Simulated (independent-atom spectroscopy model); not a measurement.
Simulated ion backscattering from a thin film (Rutherford cross sections with L'Ecuyer screening, mean atomic weights, no energy loss or resonances); ideal resolution, and atoms about as light as the ion give no peak. Conditions: 0.2 MeV ¹H ions, scattering angle 170°.

Problem. Which composition gives this spectrum?

| energy (keV) | relative intensity |
| --- | --- |
| 176.5 | 13.0 |
| 189.6 | 54.5 |
| 192.4 | 100.0 |

In this model the signal per atom, relative to the largest, is 0.130 for the peak at 176.5, 0.545 for the peak at 189.6, 1.00 for the peak at 192.4.

A. As₂RhS₂
B. AsRhS
C. As₂RhS
D. As₂Rh₂S

Solution. B. Assignments: 176.5 S, 189.6 As, 192.4 Rh. Intensity over signal per atom gives S 13.0/0.130 ≈ 100, As 54.5/0.545 ≈ 100, Rh 100.0/1.00 ≈ 100, in the ratio 1 : 1 : 1.
